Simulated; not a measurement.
# HgI2 (Cmc2_1)

The calculation used an electronic-structure code, DFT PBE+D3(BJ), scalar-relativistic, plane waves, PAW.

Cutoff 420 eV; k points 8×8×2 on the computed 6-atom cell (Γ-centred); Gaussian smearing, width 0.02 eV; no spin polarisation.

The structure is relaxed at this level of theory with its symmetry kept. Whether it is the stable form of this composition wasn't checked.

```
Hg I
1.0
     2.28161   -3.74331    0.00000
     2.28161    3.74331    0.00000
     0.00000    0.00000   13.57384
Hg I
2 4
Direct
  0.34873 0.65127 0.99626
  0.65127 0.34873 0.49626
  0.08928 0.91072 0.85980
  0.91072 0.08928 0.35980
  0.60870 0.39130 0.13214
  0.39130 0.60870 0.63214
```

```
Space group                                                : Cmc2_1 (No. 36)
Volume per atom                                            : 38.64 Å³
Kohn–Sham band gap                                         : 1.70 eV
Löwdin character of the top 1 eV of the valence band       : I 5p 95 %
Löwdin character of the lowest 1 eV of the conduction band : I 5p 51 %, Hg 6s 40 %, unprojected 5 %
Bader charges (e)                                          : Hg (2 in the cell) 0.39, I (2 in the cell) -0.20, I (2 in the cell) -0.19
```

Spin-orbit coupling is left out, which matters for the bands of heavy elements.

Cost: 1 run of about 6.9 core-minutes, on Arm Neoverse V1 (shared hosts).